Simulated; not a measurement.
Does relaxation matter for the field gradients of TiO2 with Cl replacing O?

Start: a supercell of TiO2 (space group P3_121) built from an entry of the Crystallography Open Database (COD; perhaps a calculated or model structure), with all atoms left at the host's positions.

```
Ti Cl O
1.0
     7.93650    4.58214    0.00000
    -7.93650    4.58214    0.00000
     0.00000    0.00000   12.26600
Ti Cl O
18 1 35
Direct
  0.15100 0.84900 0.16667
  0.15100 0.84900 0.66667
  0.48433 0.51567 0.16667
  0.48433 0.51567 0.66667
  0.81767 0.18233 0.16667
  0.81767 0.18233 0.66667
  0.15100 0.30200 0.33333
  0.15100 0.30200 0.83333
  0.48433 0.96867 0.33333
  0.48433 0.96867 0.83333
  0.81767 0.63533 0.33333
  0.81767 0.63533 0.83333
  0.36467 0.18233 0.00000
  0.36467 0.18233 0.50000
  0.69800 0.84900 0.00000
  0.69800 0.84900 0.50000
  0.03133 0.51567 0.00000
  0.03133 0.51567 0.50000
  0.23700 0.06600 0.10750
  0.23700 0.06600 0.60750
  0.57033 0.73267 0.10750
  0.57033 0.73267 0.60750
  0.90367 0.39933 0.10750
  0.90367 0.39933 0.60750
  0.26733 0.83767 0.27417
  0.26733 0.83767 0.77417
  0.60067 0.50433 0.27417
  0.60067 0.50433 0.77417
  0.93400 0.17100 0.27417
  0.93400 0.17100 0.77417
  0.49567 0.09633 0.44083
  0.49567 0.09633 0.94083
  0.82900 0.76300 0.44083
  0.82900 0.76300 0.94083
  0.16233 0.42967 0.44083
  0.16233 0.42967 0.94083
  0.23700 0.17100 0.39250
  0.23700 0.17100 0.89250
  0.57033 0.83767 0.39250
  0.57033 0.83767 0.89250
  0.90367 0.50433 0.39250
  0.90367 0.50433 0.89250
  0.26733 0.42967 0.22583
  0.26733 0.42967 0.72583
  0.60067 0.09633 0.22583
  0.60067 0.09633 0.72583
  0.93400 0.76300 0.22583
  0.93400 0.76300 0.72583
  0.49567 0.39933 0.05917
  0.49567 0.39933 0.55917
  0.82900 0.06600 0.05917
  0.82900 0.06600 0.55917
  0.16233 0.73267 0.05917
  0.16233 0.73267 0.55917
```

Sites (sets of like atoms) are named by element and the number of their first atom in this list.

Computed with an electronic-structure code: DFT, PBE, plane waves and PAW, scalar-relativistic, 420 eV cutoff, Γ-centred 3×3×2 k-points, Fermi–Dirac smearing 0.01 eV, cell charge +1.

The largest force at the start is 24 eV/Å. Relaxing the ions at fixed cell moves them by 0.681 Å at most (atom 19, Cl) and 0.187 Å rms.

```
site  atom  moved (Å)                  first shell before                   first shell after  V_zz before (10²¹ V/m²)  η before
 Ti1     1      0.304  3 O at 1.73–1.88 Å, 1 Cl at 1.88 Å  3 O at 1.76–1.79 Å, 1 Cl at 2.34 Å                     3.75      0.78
 Ti3     3      0.066                  4 O at 1.73–1.88 Å                  4 O at 1.80–1.86 Å                    -3.90      0.76
 Ti4     4      0.105                  4 O at 1.73–1.88 Å                  4 O at 1.81–1.83 Å                    -3.93      0.74
 Ti5     5      0.074                  4 O at 1.73–1.88 Å                  4 O at 1.81–1.82 Å                    -3.85      0.73
 Ti6     6      0.093                  4 O at 1.73–1.88 Å                  4 O at 1.80–1.82 Å                    -3.93      0.73
 Ti8     8      0.158                  4 O at 1.73–1.88 Å                  4 O at 1.80–1.84 Å                    -4.03      0.70
Ti11    11      0.216                  4 O at 1.73–1.88 Å                  4 O at 1.80–1.85 Å                    -3.86      0.77
Ti13    13      0.237  1 Cl at 1.73 Å, 3 O at 1.73–1.88 Å  3 O at 1.77–1.78 Å, 1 Cl at 2.37 Å                    -4.99      0.73
Ti14    14      0.080                  4 O at 1.73–1.88 Å                  4 O at 1.82–1.83 Å                    -3.91      0.73
Ti16    16      0.102                  4 O at 1.73–1.88 Å                  4 O at 1.81–1.82 Å                    -3.93      0.73
  Cl    19      0.681     2 Ti at 1.73–1.88 Å, angle 138°     2 Ti at 2.34–2.37 Å, angle 110°                    -5.15      0.18
 O30    30      0.218     2 Ti at 1.73–1.88 Å, angle 138°     2 Ti at 1.80–1.82 Å, angle 131°                     1.77      0.70
 O32    32      0.155     2 Ti at 1.73–1.88 Å, angle 138°     2 Ti at 1.77–1.87 Å, angle 132°                     2.08      0.32
 O37    37      0.154     2 Ti at 1.73–1.88 Å, angle 138°     2 Ti at 1.81–1.83 Å, angle 136°                     1.58      0.85
 O38    38      0.422     2 Ti at 1.73–1.88 Å, angle 138°     2 Ti at 1.78–1.84 Å, angle 135°                    -1.17      0.80
 O49    49      0.089     2 Ti at 1.73–1.88 Å, angle 138°     2 Ti at 1.78–1.86 Å, angle 141°                    -2.27      0.84
```

Task: How do the gradients change?

Result: 

```json
{"site": "Ti1", "atom": "1", "V_zz after": "8.60", "η after": "0.29", "change of V_zz": "–"}
{"site": "Ti3", "atom": "3", "V_zz after": "-3.20", "η after": "0.47", "change of V_zz": "+0.70"}
{"site": "Ti4", "atom": "4", "V_zz after": "-1.92", "η after": "0.27", "change of V_zz": "+2.01"}
{"site": "Ti5", "atom": "5", "V_zz after": "-2.45", "η after": "0.39", "change of V_zz": "+1.40"}
{"site": "Ti6", "atom": "6", "V_zz after": "-2.10", "η after": "0.12", "change of V_zz": "+1.83"}
{"site": "Ti8", "atom": "8", "V_zz after": "2.23", "η after": "0.52", "change of V_zz": "–"}
{"site": "Ti11", "atom": "11", "V_zz after": "3.13", "η after": "0.96", "change of V_zz": "–"}
{"site": "Ti13", "atom": "13", "V_zz after": "9.92", "η after": "0.41", "change of V_zz": "+14.91"}
{"site": "Ti14", "atom": "14", "V_zz after": "-2.08", "η after": "0.04", "change of V_zz": "+1.83"}
{"site": "Ti16", "atom": "16", "V_zz after": "-2.45", "η after": "0.18", "change of V_zz": "+1.48"}
{"site": "Cl", "atom": "19", "V_zz after": "-8.76", "η after": "0.61", "change of V_zz": "–"}
{"site": "O30", "atom": "30", "V_zz after": "1.28", "η after": "0.61", "change of V_zz": "-0.49"}
{"site": "O32", "atom": "32", "V_zz after": "-1.71", "η after": "0.37", "change of V_zz": "–"}
{"site": "O37", "atom": "37", "V_zz after": "1.60", "η after": "0.19", "change of V_zz": "+0.02"}
{"site": "O38", "atom": "38", "V_zz after": "-1.47", "η after": "0.90", "change of V_zz": "-0.30"}
{"site": "O49", "atom": "49", "V_zz after": "2.14", "η after": "0.86", "change of V_zz": "–"}
```

The largest change of V_zz along a kept axis is on Ti13, from -4.99 to 9.92. In per cent, |V_zz| changes by -51 to -18 on Ti, -28 to +26 on O (all sites that start above 0.5, bar those whose gradient vanishes or changes sign or whose main axis turns by over 40°). Where |V_zz| stays above 0.1 and the axes keep their order, η moves most on Ti14, from 0.73 to 0.04. On Ti16, Ti6, Ti5, O38, O26, O33, O46 (not all in the table) V_xx and V_yy change places (or their axes turn by over 50°), so the two values of η hide a larger change. V_zz changes sign on Ti13 (axis turned by 33°). On Cl, Ti8, Ti11, Ti1, O49, O32, O25 (not all in the table) the largest principal value lies along another axis in the second run, so the two V_zz can't be compared directly. The table leaves out 38 of the 54 sites, with |V_zz| up to 4.00; their tensors move by 3.69 at most along any direction. The statements above cover all sites. The host's own positions weren't relaxed first, so part of the change far from the defect can be the host's relaxation.

The defect repeats with the cell of 54 atoms, so it feels its images: sites between two images don't show the values beside a lone defect, and zeros or small values of η there can come from the images' arrangement. O and Ti carry a gradient in the pure host already, so the values there aren't the defect's effect alone. A uniform background compensates the cell's charge.
Before: Forces reach 2.3 eV/Å even beyond 5.5 Å from the defect, so the host's positions may themselves be off equilibrium. The cell keeps the host's lattice, where the PBE pressure is 10 GPa (in a charged cell this depends on the convention for the mean potential). The neighbours have not yet relaxed around the defect (largest force 24 eV/Å), so the values at and beside it are those of a strained start, not of the defect in a real crystal.

Time and hardware: of two timed runs behind this (inputs of 54 atoms), the shorter took 3.4 min of wall time and the longer 19 min, on 4 threads of Arm Neoverse V1. Launch command: `dft run input.yaml --threads 4 --pin off --max-ram 8192MiB --backend cpu --events-out ev --progress --plain --runs-dir out`. The machines were shared, and the program was a development build.
